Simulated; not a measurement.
## CrAgO2: the effect of functional

CrAgO2:

```
Ag Cr O
1.0
     1.47233    0.85005    6.08661
    -1.47233    0.85005    6.08661
     0.00000   -1.70010    6.08661
Ag Cr O
1 1 2
Direct
  0.00000 0.00000 0.00000
  0.50000 0.50000 0.50000
  0.88810 0.88810 0.88810
  0.11190 0.11190 0.11190
```

The cell isn't the ideal one: volume scaled by 0.96.

Alike in all runs:

* Program: an electronic-structure code
* Task: single point
* Potentials or basis: built-in PAW
* k mesh: 10 × 10 × 10
* Occupations: fermi-dirac, width 0.05 eV
* Spin: collinear spin, ferromagnetic start
* Starting moments: [0.0, 3.0, 0.0, 0.0] μB

```csv
functional,cutoff,gap on the mesh (eV),pressure (GPa),largest force (eV/Å)
LDA,420 eV (not typed: the program's choice for these potentials),?,?,?
PBEsol,420 eV (not typed: the program's choice for these potentials),0.50,4.0,0.51
r2SCAN,500 eV (not typed: the program's choice for these potentials),1.44,8.3,0.40
```

What does the run with functional LDA give?

gap on the mesh 0.34 eV; pressure -2.7 GPa; largest force 0.61 eV/Å.

Caveats: a cell with one magnetic atom can't hold antiferromagnetic order, which such compounds often take; the PAW data sets come from PBE, with cores solved anew for the run's functional, which leaves a small shift of forces and pressure; the magnetic or orbital state may not be the lowest (some runs).

A k mesh can miss the band edges.

Wall time of the runs with 4 atoms in the input: PBEsol single point, 8.8 s; LDA single point, 9 s; r2SCAN single point, 18 s. They ran on 2 threads of AMD EPYC 7R43 (Zen 3). Launch command: `dft run input.yaml --threads 2 --pin off --max-ram 5632MiB --backend cpu --events-out ev --progress --plain --runs-dir out`. The times give a sense of scale, and aren't a controlled comparison. The hosts were shared, and the program was a development build.
